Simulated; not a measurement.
Crystal: Mo2N.

```
Mo N
1.0
    -2.10000    2.10000    4.00000
     2.10000   -2.10000    4.00000
     2.10000    2.10000   -4.00000
Mo N
4 2
Cartesian
  0.0000 0.0000 5.9360
  2.1000 0.0000 3.9360
  2.1000 0.0000 0.0640
  0.0000 0.0000 2.0640
  0.0000 2.1000 2.0000
  0.0000 0.0000 0.0000
```

* Program: an electronic-structure code
* Task: relaxation of cell and atoms
* Functional: BLYP
* Potentials or basis: built-in PAW
* Cutoff: 420 eV (not typed: the program's choice for these potentials)
* k mesh: 9 × 9 × 9
* Occupations: fermi-dirac, width 0.05 eV
* Spin: no spin polarisation

At the start: volume 11.76 Å³/atom.

**Question.** How do energy, volume and symmetry change on relaxing?

**Answer.** It ends after 9 steps and the volume is 12.60 Å³/atom (+7.2 %); space group I4_1/amd (No. 141, to 0.05 Å).

Step by step:
```csv
step,energy change (eV),largest force (eV/Å),volume (Å³)
1,0.0000,0.6628,70.56
2,-0.2158,0.3569,78.96
3,-0.3513,0.2778,76.02
4,-0.3666,0.0717,75.74
5,-0.3692,0.0223,75.56
6,-0.3694,0.0024,75.54
7,-0.3833,0.0026,75.54
8,-0.3832,0.0000,75.61
9,-0.3833,0.0000,75.61
```

Final structure:
```
Mo N
1.0
    -2.15617    2.15617    4.06564
     2.15617   -2.15617    4.06564
     2.15617    2.15617   -4.06564
Mo N
4 2
Direct
  0.73838 0.73838 0.00000
  0.48838 0.98838 0.50000
  0.01162 0.51162 0.50000
  0.26162 0.26162 0.00000
  0.75000 0.25000 0.50000
  0.00000 0.00000 0.00000
```

Caveat: the plane-wave basis is chosen anew once the cell has moved, so the energies of steps on either side of that aren't comparable; the pressure holds a Pulay correction of +0.3 GPa for the finite cutoff; the PAW data sets come from PBE, with cores solved anew for the run's functional, which leaves a small shift of forces and pressure.

Run time: the BLYP cell relaxation behind this (6 atoms in its input) took 67 s of wall time on 2 threads of Arm Neoverse V1, with a peak memory of 0.47 GiB. Command: `dft run input.yaml --threads 2 --pin off --max-ram 5632MiB --backend cpu --events-out ev --progress --plain --runs-dir out`. The host was shared, and the program was a development build.
